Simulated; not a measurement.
Computed with an electronic-structure code, DFT PBE, scalar-relativistic, plane waves, PAW. All cells share a 420 eV cutoff and Γ-centred k meshes spaced at most about 0.3 Å⁻¹ (about 0.25 or finer for metals, 2π included). Spin is collinear.

These are static total energies at zero pressure.

Two relaxed structures of VF2:

1. (opposed moments near 2.2 μB on the magnetic atoms; signs in the order of the file + − 0 0 0 0)

```
CELL_PARAMETERS angstrom
3.40262 -3.40262 0.00000
3.40262 3.40262 0.00000
0.00000 0.00000 3.29229
ATOMIC_POSITIONS crystal
V 0.50000 0.50000 0.50000
V 0.00000 0.00000 0.00000
F 0.30732 0.69268 0.00000
F 0.80732 0.80732 0.50000
F 0.69268 0.30732 0.00000
F 0.19268 0.19268 0.50000
```

2. (parallel moments up to 2.4 μB)

```
CELL_PARAMETERS angstrom
0.00000 2.58948 2.58948
2.58948 0.00000 2.58948
2.58948 2.58948 0.00000
ATOMIC_POSITIONS crystal
V 0.00000 0.00000 0.00000
F 0.25000 0.25000 0.25000
F 0.75000 0.75000 0.75000
```

Question: Which is lower in energy, and by how much?

Answer: Cell 1 is lower, by 269 meV/atom. Cell 1 has the rutile type, space group P4_2/mnm (No. 136), 12.7 Å³/atom and a gap of 1.30 eV on its mesh; cell 2 has the fluorite type, space group Fm-3m (No. 225), 11.6 Å³/atom and no gap. Counting F atoms around V (those within 1.25 times the shortest such distance or 1.15 times the sum of covalent radii), cell 1 has V 6 and cell 2 has V 8. Their magnetic states differ too, which can make part of the margin. The lower one is the more open, so pressure narrows the difference. In cell 1, around V lie 6 F at 2.09–2.10 Å; around F lie 3 V at 2.09–2.10 Å. In cell 2, around V lie 8 F at 2.24 Å; F has 4 V at 2.24 Å and 6 F at 2.59 Å. Origin: cell 1, reached from a cell as deposited in COD, among other starts; cell 2, invented.

Kohn–Sham gaps at this level usually fall short of measured ones. In such compounds of V a zero gap at this level may well be an artefact, since no Hubbard U is applied. The magnetic state reached may not be the lowest. Cells relaxed within their symmetry can be saddle points. Some structure types and database cells were kept out of the candidates from the start, so a known form may be missing.
